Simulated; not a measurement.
**KIO$_{3}$: the gap against volume**

KIO$_{3}$, R3m, a = 6.239 Å, c = 7.953 Å. The structure is a Materials Project entry; whether it is the stable form wasn't checked. The program: r2SCAN, PAW, 500 eV, Γ-centred 6×6×6 mesh on 5 atoms, Gaussian smearing 0.02 eV; no spin polarisation. Shape and atoms are relaxed at each volume; x = ln(V/V0) with V0 = 17.876 Å³/atom. The gap is read at the mesh points alone.

| x | gap y (eV) |
| --- | --- |
| -0.0619 | 2.681 |
| -0.0305 | 2.816 |
| 0.0000 | ? |
| 0.0296 | 3.051 |
| 0.0583 | 3.139 |

Task: Fit a straight line to the other rows, give the volume deformation potential of the gap and its pressure coefficient, and predict the missing gap. B0 = 24.6 GPa.

Result: Means x = -0.001125, y = 2.9217; Σ(Δx)² = 0.009032, ΣΔxΔy = 0.03462; the slope is their ratio. y = 2.9261 + 3.8330 x. The slope is the deformation potential a = dE_g/d ln V = 3.83 eV, and dE_g/dP = −a/B0 = -156 meV/GPa. At x = 0.0000 the fit asked for gives 2.926 eV. The run gave 2.930 eV, so the fit is 0.004 eV too low, within the rms miss on the fitted rows (0.009 eV).

Spin-orbit coupling is left out, which matters for the bands of heavy elements. Semilocal functionals give gaps under the measured ones; changes of the gap mostly carry over better.

Cost: 5 runs of about 8.9 core-minutes in all, on Arm Neoverse V2 (shared hosts).